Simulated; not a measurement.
## Sr2NCl under changes of volume

One of the cells (22.805 Å³/atom); the others are scaled copies at fixed shape and fractional positions:

```
Sr Cl N
1.0
     1.94430    1.12254    6.96590
    -1.94430    1.12254    6.96590
     0.00000   -2.24508    6.96590
Sr Cl N
2 1 1
Direct
  0.76920 0.76920 0.76920
  0.23080 0.23080 0.23080
  0.00000 0.00000 0.00000
  0.50000 0.50000 0.50000
```

* Program: an electronic-structure code
* Functional: PBE
* Potentials or basis: built-in PAW
* Cutoff: 420 eV (not typed: the program's choice for these potentials)
* k mesh: 8 × 8 × 8
* Occupations: fermi-dirac, width 0.05 eV
* Spin: no spin polarisation

```csv
volume (Å³/atom),energy over the lowest point (meV/atom),pressure (GPa),gap on the mesh (eV),largest force (eV/Å)
21.437,30.76,5.5,1.77,0.186
21.893,?,?,?,?
22.349,7.93,2.6,1.83,0.008
22.805,2.30,1.4,1.85,0.073
23.261,0.00,0.3,1.87,0.149
23.717,0.71,-0.7,1.87,0.219
24.174,4.13,-1.6,1.77,0.285
```

Problem. What does the run at 21.893 Å³/atom give?

Solution. Energy over the lowest point 17.28 meV/atom; pressure 4.0 GPa; gap on the mesh 1.81 eV; largest force 0.094 eV/Å.

Worked out: A Birch-Murnaghan fit of order 3 (a polynomial in V^(-2/3)) to the other rows has its minimum at 23.38 Å³/atom with B0 = V·E''(V) = 53 GPa and B' = 4.4 at fixed shape and positions, which overstates the stiffness. It gives 17.28 meV/atom at 21.893 Å³/atom, against the run's 17.28, and -dE/dV = 4.0 GPa, against 4.0. The gap follows no smooth curve through the other rows.

Energies are extrapolated to zero smearing.

A mesh can miss the band edges. Spin-orbit coupling on Sr is left out.

Timing: 7 timed runs behind this (PBE single point; inputs of 4 atoms) took 1.8 to 2.7 s of wall time each (median 2 s), on 2 threads of Intel Xeon 6975P-C (Granite Rapids). Launch command: `dft run input.yaml --threads 2 --pin off --max-ram 5120MiB --backend cpu --events-out ev --progress --plain --runs-dir out`. The hosts were shared, so the times are rough. The program was a development build.
